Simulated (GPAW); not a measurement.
# CoO (R3m) in GPAW: notebook

Runs on CoO. Level: PBEsol. Tasks: single point.

All numbers are computed with GPAW 26.7.0; they aren't measurements. Logs are shortened: lines on timing, memory, paths and dates and some standing lists are left out, and cuts for length are marked. The log counts tension as positive stress, the text compression.

### 1 Starting point

The structure is trigonal, space group R3m (No. 160). The conventional cell has a = 3.204 Å, b = 3.204 Å, c = 7.699 Å, α = 90.00°, β = 90.00°, γ = 120.00°. Co (site symmetry 3m) has 4 O at 1.91 to 1.96 Å as nearest neighbours. O (site symmetry 3m) has 4 Co at 1.91 to 1.96 Å as nearest neighbours.

Measurements of this composition are mostly on another form, of space group No. 225.

### 2 Single point, PBEsol

Input file run.py:

```python
from ase import Atoms
from ase.dft.bandgap import bandgap
from ase.io import write
from ase.units import GPa
from gpaw import GPAW, PW, setup_paths

setup_paths.insert(0, '.')

atoms = Atoms(['Co', 'Co', 'O', 'O'],
              cell=[[3.2044396834, 1.8500841138, 5.1329417806],
                    [-1.6022198417, 0.9250420569, 2.5664708903],
                    [0.0, -1.8500841138, 2.5664708903]],
              scaled_positions=[[0.49948916, 0.99897832, 0.99897832],
                                [0.99948916, 0.99897832, 0.99897832],
                                [0.375510515, 0.75102103, 0.75102103],
                                [0.875510515, 0.75102103, 0.75102103]],
              pbc=True)

calc = GPAW(mode=PW(800),
            xc='PBEsol',
            kpts={'size': (4, 7, 7), 'gamma': True},
            occupations={'name': 'fermi-dirac', 'width': 0.05},
            nbands=30,
            convergence={'density': 1e-05, 'energy': 1e-05},
            maxiter=150,
            txt='gpaw.txt')
atoms.calc = calc
energy = atoms.get_potential_energy()
forces = atoms.get_forces()
stress = atoms.get_stress()
calc.write('gs.gpw')
write('result.traj', atoms)
print(f'Energy: {energy:.6f} eV')
print('Forces (eV/A):')
print(forces.round(4))
print('Stress (GPa):', (stress / GPa).round(3))
print('Fermi level:', round(calc.get_fermi_level(), 4), 'eV')
print(f'Gap: {bandgap(calc)[0]:.4f} eV, direct: {bandgap(calc, direct=True)[0]:.4f} eV')
```

Potentials or basis: PAW data sets generated in the run's folder for this functional, pw.

Launch:

```sh
$ gpaw-setup -f PBEsol Co O
$ OMP_NUM_THREADS=1 python run.py
```

gpaw.txt:

```text
__  _  _
 | _ |_)|_||  |
 |__||  | ||/\| - 26.7.0

Input parameters:
  mode=PW(ecut=800.0),
  convergence={'density': 1e-05, 'energy': 1e-05},
  kpts=MonkhorstPack(size=(4, 7, 7), gamma=True),
  maxiter=150,
  nbands=30,
  occupations=Occupations(name='fermi-dirac', width=0.05),
  xc=XC(name='PBEsol')

Diagonalizing LCAO Hamiltonian
Converting LCAO to pw mode

            Co

            O
       Co

       O

Atoms  # Å, Bohr magnetons
|   | symbol |         x |        y |         z |    initial magnetic moments |
|---|--------|-----------|----------|-----------|-----------------------------|
| 0 |     Co | -0.000000 | 0.000000 |  7.691546 | ( 0.0000,  0.0000,  0.0000) |
| 1 |     Co |  1.602220 | 0.925042 | 10.258017 | ( 0.0000,  0.0000,  0.0000) |
| 2 |      O | -0.000000 | 0.000000 |  5.782421 | ( 0.0000,  0.0000,  0.0000) |
| 3 |      O |  1.602220 | 0.925042 |  8.348892 | ( 0.0000,  0.0000,  0.0000) |

Unit cell  # Å
| periodic |         x |         y |        z |  lengths |    angles |
|----------|-----------|-----------|----------|----------|-----------|
|      yes |  3.204440 |  1.850084 | 5.132942 | 6.327585 | 60.851823 |
|      yes | -1.602220 |  0.925042 | 2.566471 | 3.163793 | 60.851823 |
|      yes |  0.000000 | -1.850084 | 2.566471 | 3.163793 | 60.851823 |

Number of symmetries: 2
Symmetry operations  # r_c * U_cc + t_c -> r_c
|   | kind |            matrix            |
|---|------|------------------------------|
| 0 |  E   |  1, 0, 0,  0, 1, 0,  0, 0, 1 |
| 1 |  σ   |  1, 0, 0,  0, 0, 1,  0, 1, 0 |

BZ-sampling:
  Number of BZ points: 196
  Number of IBZ points: 60

  Monkhorst-Pack size: [4, 7, 7]
  Monkhorst-Pack shift: [0.125, 0.0, 0.0]

K-points  # in reciprocal-cell coordinates
|     |                                coordinates |     weight |
|-----|--------------------------------------------|------------|
|   0 | (  0.00000000,   0.00000000,   0.00000000) | 0.00510204 |
|   1 | (  0.00000000,   0.14285714,  -0.14285714) | 0.01020408 |
|   2 | (  0.00000000,   0.14285714,   0.00000000) | 0.02040816 |
|   3 | (  0.00000000,   0.14285714,   0.14285714) | 0.01020408 |
|   4 | (  0.00000000,   0.28571429,  -0.28571429) | 0.01020408 |
|   5 | (  0.00000000,   0.28571429,  -0.14285714) | 0.02040816 |
|   6 | (  0.00000000,   0.28571429,   0.00000000) | 0.02040816 |
|   7 | (  0.00000000,   0.28571429,   0.14285714) | 0.02040816 |
|   8 | (  0.00000000,   0.28571429,   0.28571429) | 0.01020408 |
|   9 | (  0.00000000,   0.42857143,  -0.42857143) | 0.01020408 |
| ... |                                            |            |
|  59 | (  0.50000000,   0.42857143,   0.42857143) | 0.01020408 |

Plane wave coefficients: 2379
Cutoff: 800.0 eV

Spin-components: 1 (collinear spins)
Bands:           30
Projectors:      22
Spin-degeneracy: 2
Datatype:        complex128

Parallelization:
  kpt:    1
  domain: 1
  band:   1

Density:
  Valence electrons: 30.0
  Components: 1
  Grid points: [42 21 21]
  Charge: 0.0  # |e|

Potential:
  Grid points: [42 21 21]

species:
  Co:
    name:    Cobalt
    Z:       27.0
    valence: 9
    core:    18
    charge:  0.0  # [|e|]
    compensation charges:
      type: gauss
      rc: 0.32  # [Å]
      lmax: 2
    cutoffs:
      filter: 1.87  # [Å]
      core: 2.55  # [Å]
    projectors
    | kind |    occ | energy [eV] | rcut [Å] |
    |------|--------|-------------|----------|
    |   4s |  2.000 |      -5.488 |    1.005 |
    |   4p |  0.000 |      -1.248 |    1.058 |
    |   3d |  7.000 |      -8.230 |    1.005 |
    |    s |        |      21.723 |    1.005 |
    |    p |        |      25.963 |    1.058 |
    |    d |        |      18.981 |    1.005 |

    Using partial waves for Co as LCAO basis

  O:
    name:    Oxygen
    Z:       8.0
    valence: 6
    core:    2
    charge:  0.0  # [|e|]
    compensation charges:
      type: gauss
      rc: 0.21  # [Å]
      lmax: 2
    cutoffs:
      filter: 1.17  # [Å]
      core: 0.83  # [Å]
    projectors
    | kind |    occ | energy [eV] | rcut [Å] |
    |------|--------|-------------|----------|
    |   2s |  2.000 |     -23.808 |    0.688 |
    |   2p |  4.000 |      -8.972 |    0.598 |
    |    s |        |       3.404 |    0.688 |
    |    p |        |      18.239 |    0.598 |
    |    d |        |       0.000 |    0.619 |

    Using partial waves for O as LCAO basis

Reference energy: -79805.654857  # eV

eigensolver:
  PPCG
  Converge bands: occupied
  niter=2

density mixing:
  MSR1-Mixer
  Pratt-step length: 0.05
  Maximum mixing coefficient: 0.75
  Old densities: 10
  SVD Regularization: 0.005
  Good broyden scale: 1.0
  Trust region scale: 1.0
  Backstep threshold: 4.0
  History deletion threshold: 6.0
  Fourier metric: weight=20.0, sigma=0.015

occupation numbers:
  Fermi-Dirac:
    width: 0.0500  # eV

poisson solver:
  ecut: 6400.0  # eV

xc functional:
  name: PBEsol with 2 nearest neighbor stencil

convergence criteria:
- Maximum integral of absolute [dens]ity change: 1e-05 electrons / valence electron
- Maximum [total energy] change in last 3 cyles: 1e-05 eV / valence electron
- Maximum integral of absolute [eigenst]ate change: 4e-08 eV^2 / valence electron
maximum number of iterations: 150

SCF iterations
|iter     | |      energy | eigst |  dens |
|---------|-|-------------|-------|-------|
|iter:   1| |  -31.578490 | +0.10 |       |
|iter:   2| |  -31.340293 | -1.95 | -1.08 |
|iter:   3| |  -30.663165 | -1.55 | -1.13 |
|iter:   4| |  -30.652010 | -2.37 | -1.64 |
|iter:   5| |  -30.630917 | -2.90 | -1.73 |
|iter:   6| |  -30.630925 | -3.75 | -1.70 |
|iter:   7| |  -30.616476 | -3.91 | -1.71 |
|iter:   8| |  -30.616147 | -4.36 | -2.29 |
|iter:   9| |  -30.616164 | -5.81 | -3.17 |
|iter:  10| |  -30.616165c| -6.34 | -3.41 |
|iter:  11| |  -30.616165c| -7.24 | -4.42 |
|iter:  12| |  -30.616165c| -7.96c| -4.52 |
|iter:  13| |  -30.616165c| -8.24c| -5.05c|

Converged in 13 steps
Energy contributions relative to reference atoms: (reference = -79805.654857)

Energy contributions:
  Kinetic:          30.307256
  Coulomb:         -30.631518
  Zero:              0.274798
  External:          0.000000
  Xc:              -30.541067
  Entropy:          -0.051269
  Spinorbit:         0.000000
  ----------------------------
  Free energy:     -30.641799
  Extrapolated:    -30.616165

dipole moment: (-0.000793, -0.000458, 45.232845)  # |e|*Ang

Fermi level: 6.696
Eigenvalues  # (at kpt = [0.000, 0.000, 0.000])
| band index |      eig [eV] | occ [0-2] |
|------------|---------------|-----------|
|          0 |       -13.639 |     2.000 |
|        ... |               |           |
|          5 |         0.725 |     2.000 |
|          6 |         0.937 |     2.000 |
|          7 |         0.953 |     2.000 |
|          8 |         5.432 |     2.000 |
|          9 |         5.434 |     2.000 |
|         10 |         5.576 |     2.000 |
|         11 |         5.583 |     2.000 |
|         12 |         5.602 |     2.000 |
|         13 |         6.714 |     0.817 |
|         14 |         7.091 |     0.001 |
|         15 |         7.130 |     0.000 |
|         16 |         7.893 |     0.000 |
|         17 |         7.897 |     0.000 |
|         18 |         7.989 |     0.000 |
|         19 |        12.274 |     0.000 |
|         20 |        13.532 |     0.000 |
|        ... |               |           |
|         29 |        26.775 |     0.000 |

No gap
No difference between direct/indirect transitions

Forces  # eV/Ang
|        x |        y |        z |
|----------|----------|----------|
|  0.03837 |  0.02215 |  0.19915 |  # Co   0
|  0.03840 |  0.02217 |  0.19927 |  # Co   1
| -0.03839 | -0.02216 | -0.19877 |  # O    2
| -0.03844 | -0.02220 | -0.19876 |  # O    3

Stress tensor  # eV/Ang^3
|         x |         y |         z |
|-----------|-----------|-----------|
|  0.133249 | -0.000161 | -0.000873 |
| -0.000161 |  0.133435 | -0.000504 |
| -0.000873 | -0.000504 |  0.117535 |

# Writing to gs.gpw (mode='')
```

Run time: 49 s. Hardware: 1 thread of AMD EPYC 9R45 (Zen 5), shared host; peak memory 0.25 GiB.

Results:

* Free energy: -30.6418 eV
* Pressure: -20.5 GPa
* Largest force: 0.204 eV/Å
* Band gap on the k mesh: none (metal or under the smearing width)

Forces on the atoms (eV/Å):
```
Co   0.038  0.022  0.199
Co   0.038  0.022  0.199
O   -0.038 -0.022 -0.199
O   -0.038 -0.022 -0.199
```

Caveat: the run has no spin polarisation; semilocal functionals often make such compounds metallic where correlation or magnetic order opens a gap, which also shifts bond lengths.

(Continued in part 2 of 2.)
